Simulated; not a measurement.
The system is NiTe2 (Melonite).

```
Te Ni
1.0
     3.86100    0.00000    0.00000
    -1.93050    3.34372    0.00000
     0.00000    0.00000    5.29700
Te Ni
2 1
Direct
  0.66667 0.33333 0.75000
  0.33333 0.66667 0.25000
  0.00000 0.00000 0.00000
```

```yaml
Program: an electronic-structure code
Task: relaxation of cell and atoms
Functional: r2SCAN
Potentials_or_basis: built-in PAW
Cutoff: "500 eV (not typed: the program's choice for these potentials)"
k_mesh: 8 × 8 × 5
Occupations: fermi-dirac, width 0.05 eV
Spin: collinear spin, ferromagnetic start
Starting_moments: "[0.0, 0.0, 1.0] μB"
```

At the start: volume 22.79 Å³/atom.

Q: Where does the relaxation end?

A: It ends after 7 steps and the volume is 23.58 Å³/atom (+3.5 %); space group P-3m1 (No. 164, to 0.05 Å); moment 0.00 μB per cell.

The path:
```csv
step,energy change (eV),largest force (eV/Å),volume (Å³)
1,0.0000,0.2178,68.38
2,-0.0098,0.0366,69.95
3,-0.0106,0.0031,70.07
4,-0.0112,0.0067,70.51
5,-0.0111,0.0187,70.90
6,-0.0112,0.0000,70.75
7,-0.0122,0.0001,70.75
```

Final structure:
```
Te Ni
1.0
     3.85912    0.00000    0.00000
    -1.92956    3.34210    0.00000
     0.00000    0.00000    5.48528
Te Ni
2 1
Direct
  0.66667 0.33333 0.76301
  0.33333 0.66667 0.23699
  0.00000 0.00000 0.00000
```

Caveat: the magnetic or orbital state may not be the lowest; the plane-wave basis is chosen anew once the cell has moved, so the energies of steps on either side of that aren't comparable; the PAW data sets come from PBE, with cores solved anew for the run's functional, which leaves a small shift of forces and pressure; the starting moments weren't kept.

The r2SCAN cell relaxation behind this (3 atoms in its input) needed 3 min of wall time on 2 threads of Arm Neoverse V2, with a peak memory of 0.68 GiB. Command: `dft run input.yaml --threads 2 --pin off --max-ram 5632MiB --backend cpu --events-out ev --progress --plain --runs-dir out`. The host was shared with other jobs. The program was a development build.
